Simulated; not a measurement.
HfS at several levels of theory

One geometry, relaxed with PBE, and single points on it; plane waves with PAW potentials, scalar-relativistic unless the row names spin-orbit coupling. No spin polarisation. Meshes are on the primitive cell of 2 atoms. Gaps are the least over mesh and band path; pressure is positive in compression. Smearing is Gaussian, 0.10 eV.

```cif
data_structure
_symmetry_space_group_name_H-M 'P 1'
_symmetry_Int_Tables_number 1
_cell_length_a 3.3986
_cell_length_b 3.3986
_cell_length_c 3.4512
_cell_angle_alpha 90.000
_cell_angle_beta 90.000
_cell_angle_gamma 120.000
_cell_volume 34.52
loop_
_atom_site_label
_atom_site_type_symbol
_atom_site_fract_x
_atom_site_fract_y
_atom_site_fract_z
_atom_site_occupancy
Hf1 Hf 0.00000 0.00000 0.00000 1
S1 S 0.66667 0.33333 0.50000 1
```

```csv
level,cutoff (eV),k mesh,gap (eV),pressure (GPa),rough cost with bands (core-min)
PBE,420,12×12×12,0,0.0,0.4
```

**Question.** What do r2SCAN, PBE with spin-orbit coupling, LDA give on the same cell?

**Answer.**
```
                       level cutoff (eV) k mesh gap (eV) pressure (GPa) rough cost with bands (core-min)
                      r2SCAN          500  12×12×12         0            -1.3                               0.6
PBE with spin-orbit coupling          420  12×12×12         0            -0.3                               0.4
                         LDA          420  12×12×12         0            -9.1                               0.3
```

Spin-orbit coupling is left out except in a row that names it, which matters for the bands of heavy elements.

Hardware for the timed runs behind this: one thread of Intel Xeon 6975P-C (Granite Rapids). The hosts were shared with other jobs. The program was a development build.
